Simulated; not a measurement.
## MnPt3: iterations to self-consistency

All numbers below come from an electronic-structure code, DFT r2SCAN, scalar-relativistic, plane waves, PAW.

```
Mn Pt
1.0
     3.89700    0.00000    0.00000
     0.00000    3.89700    0.00000
     0.00000    0.00000    3.89700
Mn Pt
1 3
Direct
  0.00000 0.00000 0.00000
  0.00000 0.50000 0.50000
  0.50000 0.00000 0.50000
  0.50000 0.50000 0.00000
```

```
plane-wave cutoff                               : 500 eV
Γ-centred k-mesh                                : 12×12×12
occupation rule                                 : Gaussian smearing, 0.1 eV
list of starting moments (μB, in atom order)    : 4.44 0.21 0.21 0.21
check for lower electronic states after the SCF : off
```

Each run starts from superposed atomic densities and uses the program's default quasi-Newton mixer with a history of 8, at most 120 iterations and the default threshold on the density residual; only the mixing preconditioner differs.

```json
{"mixing preconditioner": "none", "iterations": "19", "converged": "yes", "density residual (eV) at iterations 1, 3, 5": "12 0.68 0.0022"}
{"mixing preconditioner": "kerker", "iterations": "17", "converged": "yes", "density residual (eV) at iterations 1, 3, 5": "12 0.42 0.029"}
{"mixing preconditioner": "kerker-dos", "iterations": "19", "converged": "yes", "density residual (eV) at iterations 1, 3, 5": "12 0.42 0.026"}
{"mixing preconditioner": "resta", "iterations": "17", "converged": "yes", "density residual (eV) at iterations 1, 3, 5": "12 0.38 0.008"}
```

Cost: 4 runs of about 2.7 core-minutes in all, on AMD EPYC 9R45 (Zen 5) (shared hosts).